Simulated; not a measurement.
Energy, volume and coordination in InGa2N3

The calculation used DFT PBE, scalar-relativistic, plane waves, PAW. Settings: cutoff 420 eV, Γ-centred meshes spaced at most about 0.3 Å⁻¹, and about 0.25 Å⁻¹ or finer for metals (2π included), Gaussian smearing. No spin polarisation.

All energies are static (0 K, no zero-point motion). Rows are sorted by volume; energies count from the lowest form computed. Coordination counts N atoms around Ga and In (those within 1.25 times the shortest such distance or 1.15 times the sum of covalent radii, 1.27 where that leaves under three; the shortest distance is added where it exceeds 1.18 times the sum of covalent radii). The table shows 6 of 13 forms computed.

```csv
row,form,source,atoms,coordination,V (Å³/atom),gap on mesh (eV),ΔE (meV/atom)
1,P-3m1,invented,6,"In 6, Ga 6",10.8,0.33,?
2,Cmc2_1,Materials Project,12,"In 4, Ga 4",13.0,0.87,0
3,P6_3mc,invented,12,"In 4, Ga 4",13.2,0.47,55
4,P3m1,invented,6,"In 4, Ga 4",13.2,0.35,61
5,P-4m2,invented,6,"In 4, Ga 5",14.9,0,693
6,Pmmm,invented,6,"In 2 from 3.8 Å, Ga 2",37.4,0,734
```

The cell of row 1:

```cif
data_structure
_symmetry_space_group_name_H-M 'P-3m1'
_symmetry_Int_Tables_number 164
_cell_length_a 3.1229
_cell_length_b 3.1229
_cell_length_c 7.6857
_cell_angle_alpha 90.000
_cell_angle_beta 90.000
_cell_angle_gamma 120.000
_cell_volume 64.91
loop_
_atom_site_label
_atom_site_type_symbol
_atom_site_symmetry_multiplicity
_atom_site_Wyckoff_symbol
_atom_site_fract_x
_atom_site_fract_y
_atom_site_fract_z
_atom_site_occupancy
In1 In 1 a 0.00000 0.00000 0.00000 1
Ga1 Ga 2 d 0.66667 0.33333 0.34119 1
N1 N 2 d 0.33333 0.66667 0.18717 1
N2 N 1 b 0.00000 0.00000 0.50000 1
```

**Question.** Estimate the missing energy, and say where the row ranks.

**Answer.** 0.43 eV/atom, which puts it above row 4 and below row 5. Counting N atoms around Ga and In, row 1 has In 6, Ga 6 and the lowest form (row 2) has In 4, Ga 4.

Materials Project cells can be hypothetical, and an observed structure of this formula, if there is one, may be missing.

Weakly bound directions are ill-defined at this level, which has no dispersion term (P-4m2, Pmmm), and this can change margins and order among such cells. Kohn–Sham gaps at this level usually fall short of measured ones. The zero gap of P-4m2 may come from the functional, which often closes small gaps. Cells relaxed within their symmetry can be saddle points. Some types were kept out of the candidates beforehand, so the set may lack a known form.

The energies favour fourfold coordination, as expected for group 13 nitrides, where sp³-type cation states form strong, polar covalent bonds with nitrogen. The P-3m1 cell has a rocksalt-like stacking: it packs more densely, but gives up this directional bonding and brings like-charged ions closer together, which accounts for its estimated cost of 0.43 eV/atom. Its small volume suggests that pressure would narrow the gap to the tetrahedral forms, in line with the wurtzite-to-rocksalt transitions of GaN and InN.

Density alone does not set the order, since the energy rises on both sides of the tetrahedral volumes, and in the very open Pmmm cell the cations are left with too few bonds. Among the three tetrahedral forms, coordination is the same and the volumes are nearly so, so their spread probably reflects how well each cation arrangement accommodates the longer In–N and shorter Ga–N bonds. The ranking does not show whether even the lowest form would resist separation into InN and GaN, a known tendency of these alloys.
